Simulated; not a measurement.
# CaF2: the band gap up the ladder of functionals

One table from this session's results is given with a row withheld; the runs are named, their logs left out.

Code: an electronic-structure code. PAW datasets, plane waves. Computed at 0 K without zero-point motion; spin polarisation is off.

**The cell**

The cell was relaxed beforehand with r2SCAN.

The symmetry is Pnma (No. 62, orthorhombic); conventional cell a = 5.927 Å, b = 3.563 Å, c = 6.972 Å, 12.27 Å³ an atom. Near Ca stand 7 F at 2.29–2.43 Å; near F stand 3 Ca at 2.36–2.43 Å; near F stand 4 Ca at 2.29–2.34 Å.

As a file:

```cif
data_structure
_symmetry_space_group_name_H-M 'Pnma'
_symmetry_Int_Tables_number 62
_cell_length_a 5.9271
_cell_length_b 3.5631
_cell_length_c 6.9718
_cell_angle_alpha 90.000
_cell_angle_beta 90.000
_cell_angle_gamma 90.000
_cell_volume 147.23
loop_
_atom_site_label
_atom_site_type_symbol
_atom_site_symmetry_multiplicity
_atom_site_Wyckoff_symbol
_atom_site_fract_x
_atom_site_fract_y
_atom_site_fract_z
_atom_site_occupancy
Ca1 Ca 4 c 0.24918 0.25000 0.88896 1
F1 F 4 c 0.47894 0.25000 0.16455 1
F2 F 4 c 0.64269 0.75000 0.42607 1
```

Set-up of the first run:

input.yaml reads:

```yaml
crystal:
  lattice:
    - [5.9270570342, 0.0, 0.0]
    - [0.0, 3.5631049885, 0.0]
    - [0.0, 0.0, 6.9717696598]
  atoms:
    - { symbol: Ca, position: [0.249176297, 0.25, 0.8889578168] }
    - { symbol: Ca, position: [0.750823703, 0.75, 0.1110421832] }
    - { symbol: Ca, position: [0.749176297, 0.25, 0.6110421832] }
    - { symbol: Ca, position: [0.250823703, 0.75, 0.3889578168] }
    - { symbol: F, position: [0.478936736, 0.25, 0.1645494024] }
    - { symbol: F, position: [0.521063264, 0.75, 0.8354505976] }
    - { symbol: F, position: [0.978936736, 0.25, 0.3354505976] }
    - { symbol: F, position: [0.021063264, 0.75, 0.6645494024] }
    - { symbol: F, position: [0.6426894815, 0.75, 0.426072223] }
    - { symbol: F, position: [0.3573105185, 0.25, 0.573927777] }
    - { symbol: F, position: [0.1426894815, 0.75, 0.073927777] }
    - { symbol: F, position: [0.8573105185, 0.25, 0.926072223] }
kpoints:
  mp_grid: { grid: [4, 8, 4] }
  band_path:
    path:
      - [[0.0, 0.0, 0.0], [0.5, 0.0, 0.0], [0.5, 0.5, 0.0], [0.0, 0.5, 0.0], [0.0, 0.0, 0.0], [0.0, 0.0, 0.5], [0.5, 0.0, 0.5], [0.5, 0.5, 0.5], [0.0, 0.5, 0.5], [0.0, 0.0, 0.5]]
      - [[0.5, 0.0, 0.0], [0.5, 0.0, 0.5]]
      - [[0.0, 0.5, 0.0], [0.0, 0.5, 0.5]]
      - [[0.5, 0.5, 0.0], [0.5, 0.5, 0.5]]
    npoints: 10
hamiltonian:
  xc: pbe
scf:
  occupations: { method: fermi_dirac, width: 0.02 }
  n_extra_bands: 7
output:
  forces: true
  stress: true
  eigenvalues: true
  write_density: true
  write_potential: true
  elf: true
  volumetric_format: npy
```

Steps of the session up to this table: PBE band path; r2SCAN; HSE06 at the same geometry; PBE0 at the same geometry.

One table of the session follows, with a row left open; its other results are not shown here.

| level | gap (eV) |
| --- | --- |
| PBE | ? |
| r2SCAN | 8.73 |
| HSE06 | 10.02 |
| PBE0 | 10.77 |

**Question.** Estimate the row for PBE.

The run gave: gap (eV): 7.84. In the column «gap (eV)» it is the lowest.

Meshes: PBE 4×8×4, r2SCAN 4×8×4, HSE06 4×4×2, PBE0 4×4×2

What this shows: PBE gives the least gap, 7.84 eV, and PBE0 the largest, 10.77 eV. Against HSE06, PBE is short by 2.18 eV, at 78 % of it, and r2SCAN 87 %. PBE0 lies 0.76 eV above HSE06, which differs from it by screening the long-range exchange.

To keep in mind: Warnings in the runs' records: stress exchange threshold loose, stress scf threshold loose.

Wall-clock times with 12 atoms in the input: r2SCAN single point, 5.2 s; PBE band structure, 5.8 s; HSE06 single point, 31 s; PBE0 single point, 32 s. They ran on one NVIDIA H100 GPU, with 2 threads of AMD EPYC 7R13 (Zen 3). Each time covers all that its run computed. The hosts were shared, so the times are rough. The program was a development build.
